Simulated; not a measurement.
LaNiC2 under changes of volume

One of the cells (13.876 Å³/atom); the others are scaled copies at fixed shape and fractional positions:

```
CELL_PARAMETERS angstrom
3.99680 0.00000 0.00000
0.00000 2.26940 3.05973
0.00000 -2.26940 3.05973
ATOMIC_POSITIONS crystal
La 0.00000 0.00054 0.00054
Ni 0.50000 0.61158 0.61158
C 0.50000 0.15180 0.45108
C 0.50000 0.45108 0.15180
```

The cell is a database's computed one.

```yaml
Program: an electronic-structure code
Functional: PBEsol
Potentials_or_basis: built-in PAW
Cutoff: "420 eV (not typed: the program's choice for these potentials)"
k_mesh: 7 × 7 × 7
Occupations: fermi-dirac, width 0.05 eV
Spin: collinear spin, ferromagnetic start
Starting_moments: "[0.0, 1.0, 0.0, 0.0] μB"
```

```tsv
volume (Å³/atom)	energy over the lowest point (meV/atom)	pressure (GPa)	largest force (eV/Å)
13.044	?	?	?
13.321	2.21	3.1	0.918
13.599	0.00	-0.4	0.566
13.876	3.66	-3.7	0.235
14.154	12.62	-6.6	0.079
14.431	26.32	-9.2	0.372
14.709	44.28	-11.5	0.649
```

Problem. What does the run at 13.044 Å³/atom give?

Solution. Energy over the lowest point 10.96 meV/atom; pressure 7.1 GPa; largest force 1.293 eV/Å.

Worked out: A Birch-Murnaghan fit of order 3 (a polynomial in V^(-2/3)) to the other rows has its minimum at 13.56 Å³/atom with B0 = V·E''(V) = 169 GPa and B' = 4.3 at fixed shape and positions, which overstates the stiffness. It gives 10.98 meV/atom at 13.044 Å³/atom, against the run's 10.96, and -dE/dV = 7.1 GPa, against 7.1.

Energies are extrapolated to zero smearing.

Caveats: the PAW data sets come from PBE, with cores solved anew for the run's functional, which leaves a small shift of forces and pressure; the starting moments weren't kept; forces of over 1 eV/Å show positions far from the minimum, so gaps and moduli don't describe the material at rest (some runs).

Time and hardware: 7 timed runs behind this (PBEsol single point; inputs of 4 atoms) needed 12 to 17 s of wall time each (median 15 s), on 2 threads of Arm Neoverse V2. Launch command: `dft run input.yaml --threads 2 --pin off --max-ram 5120MiB --backend cpu --events-out ev --progress --plain --runs-dir out`. The hosts were shared with other jobs. The program was a development build.
